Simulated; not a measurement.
Calculated with an electronic-structure code: CeZn, settings compared

The input file (plane waves):

```yaml
crystal:
  lattice:
    - [3.699666, 0.0, 0.0]
    - [0.0, 3.699666, 0.0]
    - [0.0, 0.0, 3.699666]
  atoms:
    - { symbol: Zn, position: [0.5, 0.5, 0.5] }
    - { symbol: Ce, position: [0.0, 0.0, 0.0] }
  symmetry: { tolerance: 0.0003 }
kpoints:
  mp_grid: { grid: [5, 5, 5], shift: [0, 0, 0] }
magnetization:
  spin_polarized: false
scf:
  occupations: { method: fermi_dirac, width: 0.1196 }
hamiltonian:
  pseudopotentials: { kind: paw }
  xc: r2scan
basis:
  ecutwfc: 500
output:
  forces: true
  stress: true
  eigenvalues: true
  write_density: true
  write_potential: true
  elf: true
  volumetric_format: npy
```

The command:

```bash
dft run input.yaml --threads 1 --pin off --max-ram 2560MiB --backend cpu --events-out ev --progress --plain --runs-dir out
```

Origin of the cell: a database entry, scaled a little.

Output of this run (shortened):

```
band count auto-derived: 22 (N_el = 24.0; filled up to band 12; 16 by the electrons, moments and atoms)
Pseudopotentials: kind: paw
Pseudopotential: Zn, paw, valence charge 12, recommended cutoff 500 eV (meta_gga), Zn.paw
Pseudopotential: Ce, paw, valence charge 12, recommended cutoff 500 eV (meta_gga), Ce.paw
Functional definition: r2SCAN
  exchange = r2scan_x(k0 = k0, k1 = k1, a1 = a1)
  correlation = r2scan_c
Crystal: 2 atoms, lattice volume = 50.639 Å³
Basis set: ecut = 500 eV, 1309 PW (Γ), exchange–correlation on 108×108×108 points (64 copies of the dense FFT grid, shifted against one another)
Bands: 22, of which v1, the nominal top of the filled ones, is band 12 counted from 1 (11 counted from 0)
Symmetry: 48 space group operations
[… 8 lines left out …]
Initial density: superposition of atomic densities (chi_scale 0.1, normalization cell, long waves kept (reshape's long-wave potential 0.00 eV rms))
Functional: x = r2scan, c = r2scan; τ floored in thin density (d = 2e-4 eV/Å³)
SCF iter   1: F=—  HF=-9918.974253 eV  Δρ=1.36e-1  dr2=4.69e0  dr2_τ=4.70e-2
SCF iter   2: F=—  HF=-9916.047312 eV  Δρ=6.44e-2  dr2=7.30e-1  dr2_τ=1.93e-1  defer=5
SCF iter   3: F=—  HF=-9916.011537 eV  Δρ=1.86e-2  dr2=1.04e-1  dr2_τ=1.80e-2
SCF iter   4: F=—  HF=-9915.971351 eV  Δρ=9.55e-3  dr2=1.22e-2  dr2_τ=5.07e-3
SCF iter   5: F=—  HF=-9915.927524 eV  Δρ=4.18e-3  dr2=6.63e-3  dr2_τ=2.37e-4
[… 6 lines left out …]
SCF iter  12: F=—  HF=-9915.770995 eV  Δρ=4.62e-5  dr2=5.48e-7  dr2_τ=1.41e-8
SCF iter  13: F=—  HF=-9915.770993 eV  Δρ=1.10e-5  dr2=3.94e-8  dr2_τ=8.91e-10
SCF iter  14: F=—  HF=-9915.770993 eV  Δρ=2.47e-6  dr2=3.57e-9  dr2_τ=1.75e-10
SCF iter  15: F=—  HF=-9915.770993 eV  Δρ=1.20e-6  dr2=6.73e-10  dr2_τ=2.20e-12
SCF iter  16: F=-9915.770993 eV  HF=-9915.770993 eV  Δρ=2.17e-7  dr2=3.00e-11  dr2_τ=5.27e-12
SCF 1 converged in 16 iterations: F = -9915.770993 eV  dr2 = 3.00e-11
SCF converged after 16 iterations
Free energy (F): -9915.770993 eV
Harris-Foulkes:  -9915.770993 eV  (|F-HF|=2.18e-11)
Internal energy: -9915.495967 eV  (E = F + TS)
E sigma→0 (E₀):  -9915.633480 eV
Entropy (-TS):   -0.275026 eV (-137.513 meV/atom)
Fermi energy:    11.499109 eV
--- Per-component energies (eV) ---
  E_band       = 10.506195
  E_kinetic    = 500.115657
  E_local      = -2130.597651  (includes V_loc(G=0)·N_el)
  E_nonlocal   = 567.245358
  E_hartree    = 870.620301
  E_xc         = -342.869104
  E_vxc        = -331.224398  (∫ρ·V_xc dr)
  E_paw        = -7340.231885  (= ΣΔE_a)
  E_vpaw       = -354.394735  (= ΣTr[D̂ρ^β])
  E_aug_tail   = -0.000037  (compensation charges beyond the density's cutoff)
  E_vtau       = 18.121312  (kinetic-family band-sum trace: ∫τ·v_τ [+ j·A + Jᵃ·Aᵃ] dr)
  E_ewald      = -2039.678364
  E_core_change = -0.100242  (= ΣΔE_core)
  E_smearing   = -0.275026  (= −TS)
  Σ components = -9915.770993   (vs F -9915.770993, Δ=0.00e0)
--- Forces (eV/Å), atoms counted from 1 ---
  atom   1  Zn     0.000000    -0.000000    -0.000000
  atom   2  Ce    -0.000000     0.000000    -0.000000
  max |Σ_I F_I| component: 0.0 eV/Å
--- Stress (GPa, compression-positive) ---
       -3.563646      -0.000000       0.000000
        0.000000      -3.563646       0.000000
        0.000000       0.000000      -3.563646
  P = ⅓ Tr σ = -3.5636 GPa (-35.636 kbar)
```

The same input was run again with these changes:

1. `hamiltonian.hubbard` default → { sites: [{ species: Ce, l: f, u_eff: 2.0 }], double_counting: fll }
2. `scf.occupations.method` fermi_dirac → methfessel_paxton; `scf.occupations.width` 0.1196 → 0.05
3. `scf.mixing` default → { algorithm: anderson, beta: 0.001, ndim: 1 }; `scf.max_iter` default → 75

| run | end | SCF iterations | P (GPa) | max force component (eV/Å) | moment (μB) | ΔE(σ→0) (meV/atom) |
| --- | --- | --- | --- | --- | --- | --- |
| base | converged | 16 | -3.56 | 0.000 | – | 0 |
| 1 | converged | 23 | -3.84 | 0.000 | – | – |
| 2 | converged | 16 | -4.11 | 0.000 | – | -12.20 |
| 3 | SCF not converged | 75 | – | – | – | – |

Energies are compared only where functional, datasets, charge and starting cell are the same.

Caveats of the base run: f shells without a U or exact exchange are poorly placed; no spin polarisation, so a magnetic state may lie lower; no spin-orbit coupling, though heavy elements are present; the k mesh is coarse if the cell is a metal.

The base run ran for 4.2 s of wall time on 1 CPU thread(s) of a shared host, from the program's own first density.
